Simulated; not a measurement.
# Does this entry for LiAlSiH₂O₅ lie near equilibrium?

The cell is a computed structure from the Materials Project (it need not be an observed phase), taken as it stands.

Space group Pna2_1 (No. 33); a = 10.1131, b = 8.1826, c = 5.0705 Å.

```csv
site,Wyckoff,site symmetry,x,y,z
Li,4a,1,0.3498,0.1335,0.7539
Al,4a,1,0.3255,0.5489,0.7509
Si,4a,1,0.1333,0.8468,0.7522
H13,4a,1,0.9447,0.6974,0.0548
H17,4a,1,0.8978,0.6662,0.3450
O21,4a,1,0.4731,0.6603,0.7973
O25,4a,1,0.1985,0.6780,0.8691
O29,4a,1,0.3041,0.5047,0.4113
O33,4a,1,0.3273,0.3639,0.9377
O37,4a,1,0.9562,0.6226,0.2086
```

One atom of each set is listed.

The numbers come from a DFT calculation (PBE, plane waves and PAW, scalar-relativistic, 420 eV cutoff, Γ-centred 2×3×4 k-points, Fermi–Dirac smearing 0.02 eV).

Task: Do the atoms and the cell lie near the calculated equilibrium?

Result: Nearly. The largest force is 0.26 eV/Å, on atom 15 (H: 1 O at 1.00 Å; also 1 O at 1.77 Å), and the pressure is -0.5 GPa. Relaxing the atoms is still advisable, since electric field gradients respond to shifts of a few hundredths of an ångström.

The run behind this (40 atoms in its input) took 1.7 min of wall time on one thread of Arm Neoverse V2. The command was `dft run input.yaml --threads 1 --pin off --max-ram 2560MiB --backend cpu --events-out ev --progress --plain --runs-dir out`. The host was shared with other jobs. The program was a development build.
